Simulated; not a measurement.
**TiPd₂: what symmetry allows forces and stress to be**

```
Ti Pd
1.0
    -1.56997    1.56997    4.33917
     1.56997   -1.56997    4.33917
     1.56997    1.56997   -4.33917
Ti Pd
1 2
Direct
  0.00000 0.00000 0.00000
  0.63593 0.63593 0.00000
  0.36407 0.36407 0.00000
```

These are results of an electronic-structure code, DFT PBE, scalar-relativistic, plane waves, PAW, not measurements.

Settings: cutoff 420 eV, Γ-centred mesh 18×18×18 on the computed 3-atom cell, Gaussian smearing of 0.10 eV; no spin polarisation.

This distorted cell has space group I4/mmm, with 16 operations.

Question: Without a calculation: in which directions can each atom feel a force?

Answer: A force must be left unchanged by every operation that keeps its atom in place, so it lies in the space that those operations leave fixed. Atoms that the group maps onto each other feel forces of one size.
```csv
atom,site symmetry,operations at the site,equivalent to atom,allowed force (Cartesian)
Ti1,4/mmm,16,1,none
Pd2,4mm,8,2,"along (0.00, 0.00, 1.00)"
Pd3,4mm,8,2,"along (0.00, 0.00, 1.00)"
```

That leaves 1 independent force component of 9. A relaxation in this cell that keeps the symmetry moves the atoms in these directions alone.

Question: And the stress tensor?

Answer: It must be invariant under the point group, which leaves 2 independent components: yz, xz, xy vanish; xx = yy.

Question: Do the computed values obey this?

Answer: Yes. Forces (eV/Å):
```
Ti1  0.000  0.000  0.000
Pd2  0.000  0.000  5.789
Pd3  0.000  0.000 -5.789
```

Stress (GPa, compression positive, xx yy zz yz xz xy): 24.66 24.66 45.67 0.00 0.00 0.00. The program imposes the same operations on density, forces and stress, so this confirms the analysis and is no independent test of the calculation.

Run time: the PBE single point behind this (3 atoms in its input) took 13 s (wall time) on one thread (processor not recorded). The command was `dft run input.yaml --threads 1 --pin off --max-ram 1331MiB --backend cpu --events-out ev --progress --plain --runs-dir out`. The program was a development build.
